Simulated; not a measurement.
**Straining HfOs**

Theory: DFT PBE, scalar-relativistic, plane waves, PAW. Run with 420 eV cutoff, 14×14×14 k-mesh, Gaussian smearing of 0.10 eV, no spin polarisation.

The relaxed crystal:

```yaml
crystal:
  lattice:
    - [3.26064, 0.00000, 0.00000]
    - [0.00000, 3.26064, 0.00000]
    - [0.00000, 0.00000, 3.26064]
  atoms:
    - { symbol: Hf, position: [0.00000, 0.00000, 0.00000] }
    - { symbol: Os, position: [0.50000, 0.50000, 0.50000] }
```

Deformation: biaxial strain in the a-b plane, with the length and tilt of c and the atoms relaxed, all within the symmetry that the strain leaves. Energies are extrapolated to zero smearing. Stress is positive in compression, on the Cartesian axes of the cell above.

Spin–orbit coupling is left out, which can shift energies with elements as heavy as these.

Strains computed: -4.5, -3.0, -1.5, +1.5, +3.0, +4.5 %.

Task: At which strain does the energy stand 104.3 meV/atom over the relaxed crystal with σxx = 20.20, σyy = 20.20, σzz = -0.03 GPa?

Result: -4.5 %.

Wall-clock times with 2 atoms in the input, where recorded: PBE single point, 5.6 s; PBE cell relaxation (6 runs), 67 to 81 s each. They ran on one thread (processor not recorded). Each time covers all that its run computed. The program was a development build.
